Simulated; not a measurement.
**How AlN relaxes around defects on Al sites**

Host: AlN (wurtzite type, P6_3mc), a cell from the COD. Each run holds one defect in a supercell and relaxes the ions at the host's lattice; DFT with the program (plane waves and PAW, scalar-relativistic, PBE). Charged cells have a uniform background.

| defect | cell charge | atoms in the cell | neighbours in the host (Å) | after relaxing (Å) | change (%) | gap on the mesh (eV) |
| --- | --- | --- | --- | --- | --- | --- |
| vacancy | -3 | 47 | 4 N at 1.89 | ? | ? | ? |
| B for Al | 0 | 48 | 4 N at 1.89 | 1.64–1.71 | -11.2 | 4.0 |
| Si for Al | +1 | 48 | 4 N at 1.89 | 1.79 | -5.6 | 4.1 |
| Sc for Al | 0 | 48 | 4 N at 1.89 | 2.01–2.07 | +7.3 | 4.3 |
| In for Al | 0 | 48 | 4 N at 1.89 | 2.07–2.11 | +10.3 | 3.9 |

**Question.** Estimate the withheld values for vacancy (-3).

**Answer.** after relaxing (Å): 1.98–2.22; change (%): +9.3; gap on the mesh (eV): 2.3. The neighbours move outwards for vacancy (-3), Sc for Al and In for Al. They move inwards for B for Al and Si for Al (+1). The widest shell is that of In for Al (+10.3 %), the tightest that of B for Al (-11.2 %).

The perfect cells hold 48 atoms, so the defects feel their images. The calculated pressure of the neutral cells reaches 8 GPa. The atoms started on their sites, so minima off the site may be missed. Runs in which the defect rebuilt its surroundings (a neighbour moved by more than 0.75 Å, or the shell split) are left out, so the table shows the tamer cases.

Timing: 5 timed runs behind this (inputs of 47 to 48 atoms) took 2.5 to 3.9 min of wall time each (median 2.9 min), on 4 threads of Arm Neoverse V2 or Intel Xeon Platinum 8259CL (Skylake/Cascade Lake). Launch command: `dft run input.yaml --threads 4 --pin off --max-ram 8192MiB --backend cpu --events-out ev --progress --plain --runs-dir out`. The machines were shared with other jobs. The program was a development build.
